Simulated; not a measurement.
## Energy ranking of MnAl6 structures

Method: DFT PBE, scalar-relativistic, plane waves, PAW. Settings: cutoff 420 eV, Γ-centred meshes no coarser than 0.19 Å⁻¹ for metals and 0.3 Å⁻¹ for insulators (2π included), Gaussian smearing.

All energies are static (0 K, no zero-point motion). Larger cells and other orderings weren't all tried, so the list isn't exhaustive. For metals, differences of a few meV/atom aren't resolved. Magnetic atoms first started from parallel or listed moments, and other orders weren't tried. A dash marks a run without spin. The functional can misorder magnetic and non-magnetic phases.

```tsv
#	started from	space group	atoms	V (Å³/atom)	ΔE (meV/atom)	gap on mesh (eV)	net m per atom / largest site m (μB)
1	database cell	Cmcm (No. 63)	14	15.3	0	0.00	-
2	sites of a reported CaB6 cell	Pm-3m (No. 221)	7	34.5	1168	0.00	0.82 / 5.42
```

The lowest structure: Space group Cmcm (No. 63), orthorhombic, a = 7.536 Å, b = 6.460 Å, c = 8.824 Å. Mn is coordinated by 10 Al at 2.43–2.63 Å; around Al on Wyckoff site g (4 atoms of the primitive cell) lie 2 Mn at 2.53–2.63 Å and 9 Al at 2.75–2.98 Å; Al on Wyckoff site e (4 atoms of the primitive cell) has 2 Mn at 2.58 Å and 9 Al at 2.61–2.88 Å; Al on Wyckoff site f (4 atoms of the primitive cell) is coordinated by 1 Mn at 2.43 Å and 10 Al at 2.54–2.98 Å. Its energy against the elements is -0.16 eV/atom. The zero of energy is the lowest elemental structures computed at the same level; no fitted shifts are applied.

```cif
data_structure
_symmetry_space_group_name_H-M 'Cmcm'
_symmetry_Int_Tables_number 63
_cell_length_a 7.5355
_cell_length_b 6.4601
_cell_length_c 8.8243
_cell_angle_alpha 90.000
_cell_angle_beta 90.000
_cell_angle_gamma 90.000
_cell_volume 429.57
loop_
_atom_site_label
_atom_site_type_symbol
_atom_site_symmetry_multiplicity
_atom_site_Wyckoff_symbol
_atom_site_fract_x
_atom_site_fract_y
_atom_site_fract_z
_atom_site_occupancy
Mn1 Mn 4 c 0.50000 0.04320 0.75000 1
Al1 Al 8 g 0.31738 0.71402 0.75000 1
Al2 Al 8 e 0.32666 0.00000 0.00000 1
Al3 Al 8 f 0.50000 0.64051 0.10041 1
```

The second: Space group Pm-3m (No. 221), cubic, a = 6.226 Å. Around Al lie 1 Al at 2.47 Å and 4 Al at 2.66 Å; around Mn lie 24 Al at 4.57 Å.

Cost: 6 of the runs behind this took 1.9 s to 3.8 min of wall time each (median 65 s), on 1 to 10 threads of Intel Xeon 6975P-C (Granite Rapids) or Intel Xeon Platinum 8259CL (Skylake/Cascade Lake), where recorded. Some hosts were shared, and the program was a development build.
